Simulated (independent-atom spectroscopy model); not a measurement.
## Photoelectron survey of YMoClO₄

Material: YMoClO₄, density 3.948 g/cm³ (from a cell in the Crystallography Open Database). Peak areas are calculated for a homogeneous solid (computed cross sections, dipole angular factors, TPP-2M paths, tabulated binding energies of the elements, no chemical shifts). The TPP-2M gap parameter is set to 0, which shortens the paths if the solid is an insulator. At this photon energy non-dipole terms are ignored and TPP-2M is extrapolated. Listed are full shells bound by more than 14 eV, with kinetic energy above 150 eV and area above 1 % of the strongest (a doublet is listed only if both partners pass the cuts on binding and kinetic energy, and then whole if its stronger partner passes 1 %); Auger lines and the 2s levels of N, O and F are left out, and shallow levels are bands in real solids.

Input settings:

```yaml
task: "xps"
elements: ["Y", "Mo", "Cl", "O"]
counts: [1, 1, 1, 4]
density: 3.948   # g/cm^3
photon_energy: 2984.3   # eV
source_analyser_angle: 90   # deg
valence_electrons: 40
tpp_gap_parameter: 0.0   # eV
```

Conditions: photon energy 2984.3 eV, 90° between source and analyser.

```
binding energy (eV)  assignment  relative intensity
               18.0       Cl 3s                 1.3
               23.1     Y 4p3/2                 3.9
               24.4     Y 4p1/2                 2.1
               35.5    Mo 4p3/2                 5.9
               37.6    Mo 4p1/2                 3.2
               43.8        Y 4s                 3.1
               63.2       Mo 4s                 4.2
              155.8     Y 3d5/2                 9.3
              157.7     Y 3d3/2                 6.5
              200.0    Cl 2p3/2                 4.3
              202.0    Cl 2p1/2                 2.2
              227.9    Mo 3d5/2                15.7
              231.1    Mo 3d3/2                11.0
              270.0       Cl 2s                11.5
              298.8     Y 3p3/2                28.9
              310.6     Y 3p1/2                15.3
              392.0        Y 3s                17.6
              394.0    Mo 3p3/2                37.8
              411.6    Mo 3p1/2                19.9
              506.3       Mo 3s                20.7
              532.0        O 1s                48.4
             2080.0     Y 2p3/2               100.0
             2156.0     Y 2p1/2                49.5
             2373.0        Y 2s                29.2
             2520.0    Mo 2p3/2                79.9
             2625.0    Mo 2p1/2                35.2
             2822.0       Cl 1s                26.3
```

Question: How do the shares of the listed intensity compare with the atomic fractions?

Answer: Y: 44.8 % of the intensity, 14.3 % of the atoms; Mo: 39.4 % of the intensity, 14.3 % of the atoms; O: 8.2 % of the intensity, 57.1 % of the atoms; Cl: 7.7 % of the intensity, 14.3 % of the atoms. Subshell cross sections and mean free paths differ from peak to peak.
